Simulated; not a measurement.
## Which functional gives which lattice for Gd2CCl?

Starting cell:

```yaml
crystal:
  lattice:
    - [1.84662, 1.06615, 6.87194]
    - [-1.84662, 1.06615, 6.87194]
    - [0.00000, -2.13229, 6.87194]
  atoms:
    - { symbol: C, position: [0.50000, 0.50000, 0.50000] }
    - { symbol: Cl, position: [0.00000, 0.00000, 0.00000] }
    - { symbol: Gd, position: [0.77014, 0.77014, 0.77014] }
    - { symbol: Gd, position: [0.22986, 0.22986, 0.22986] }
```

Plane waves and PAW, scalar-relativistic (no spin–orbit coupling), 8×8×8 k-mesh. Spin-polarised, started with parallel moments of up to 7.7 μB. In the setting of the table the starting cell (space group R-3m) has 7.195 × 7.195 × 7.195 Å, angles 29.7 / 29.7 / 29.7°. Each functional was followed to zero pressure with shape and atoms relaxed, then fitted over four more volumes within ±4 % of it.

Task: Order the functionals by equilibrium volume, smallest first.
A. BLYP + D3(BJ) +U (Gd: 6.0 eV)
B. PBEsol +U (Gd: 6.0 eV)
C. PBE + D3(BJ) +U (Gd: 6.0 eV)

Result: B (19.47 Å³/atom), A (19.59 Å³/atom), C (19.70 Å³/atom).

Task: What are the cells and stiffnesses?

Result: 
```tsv
functional	V0 (Å³/atom)	cell	B0 (GPa)	B′ from the pressures	gap on the mesh	largest moment in an atom's sphere (μB)	cutoff (eV)
PBEsol +U (Gd: 6.0 eV)	19.47	7.065 × 7.065 × 7.065 Å, angles 29.9 / 29.9 / 29.9°	78	5.7	zero (metallic on this mesh)	6.96, parallel	420
BLYP + D3(BJ) +U (Gd: 6.0 eV)	19.59	7.097 × 7.097 × 7.097 Å, angles 29.8 / 29.8 / 29.8°	80	5.2	zero (metallic on this mesh)	6.96, parallel	420
PBE + D3(BJ) +U (Gd: 6.0 eV)	19.70	7.110 × 7.110 × 7.110 Å, angles 29.9 / 29.9 / 29.9°	72	–	zero (metallic on this mesh)	6.98, parallel	420
```

The volumes span 1.2 %, from PBEsol +U (Gd: 6.0 eV) to PBE + D3(BJ) +U (Gd: 6.0 eV). The stiffness doesn't follow the volume steadily: stiffest BLYP + D3(BJ) +U (Gd: 6.0 eV) (80 GPa at 19.59 Å³/atom), softest PBE + D3(BJ) +U (Gd: 6.0 eV) (72 GPa at 19.70 Å³/atom), yet BLYP + D3(BJ) +U (Gd: 6.0 eV) is stiffer than PBEsol +U (Gd: 6.0 eV) in a larger cell (80 against 78 GPa). B′ is left blank where a third-order fit to these five points leaves it in doubt. Of 5 runs of this kind 2 are left out: 2 are in doubt (a loose fit, a gap or moment that comes and goes along the fit, no cell at zero pressure, a state that may not be the lowest or a known fault).

Caveats: filled bands differ between k-points; not tested for a lower state; only parallel moments were run, and the real order may differ; state of the open shells carried from another run; the structure was taken from the Materials Project database, whose cells are computed, and wasn't matched to a measured crystal.

Points behind the fit for BLYP + D3(BJ) +U (Gd: 6.0 eV):

```
V (Å³/atom)  E − Emin (meV/atom)  P (GPa)
     18.806                 8.65     3.69
     19.198                 2.07     1.75
     19.590                 0.00     0.04
     19.982                 1.85    -1.50
     20.374                 7.16    -2.82
```

The three functionals agree closely on the size of the cell, with volumes spanning only 1.2 %, and all give a metal with a moment near 7 μB on Gd. Both features follow from the electron count. With trivalent Gd, carbide and chloride take up five of the six valence electrons per formula unit, leaving one for bands of mainly Gd 5d character. The half-filled 4f shell carries the moment but takes little part in bonding, so the lattice is set chiefly by polar Gd–C and Gd–Cl bonds and by the 5d electrons. The chloride layers link the carbide slabs ionically, so cohesion between slabs doesn't rest on dispersion alone.

The same U is applied throughout, so the volume order probably reflects the gradient corrections together with the dispersion term, whose shares can't be separated here. The stiffness order, in which BLYP + D3(BJ) breaks the usual softening with volume, shows that the functionals differ in the curvature of the energy as well as in the position of its minimum.

Cost: 21 of the runs behind this (inputs of 4 atoms) needed 3.5 to 43 s of wall time each (median 35 s), on 4 threads of Arm Neoverse V2. For example: PBE+U single point (2 runs), 3.5 to 6.3 s each; PBE+U fixed-volume relaxation, 25 s; PBEsol+U fixed-volume relaxation (6 runs), 12 to 43 s each. Launch command: `dft run input.yaml --threads 4 --pin off --max-ram 6144MiB --backend cpu --events-out ev --progress --plain --runs-dir out`. The times give a sense of scale, and aren't a controlled comparison. The hosts were shared, so the times are rough. The program was a development build.
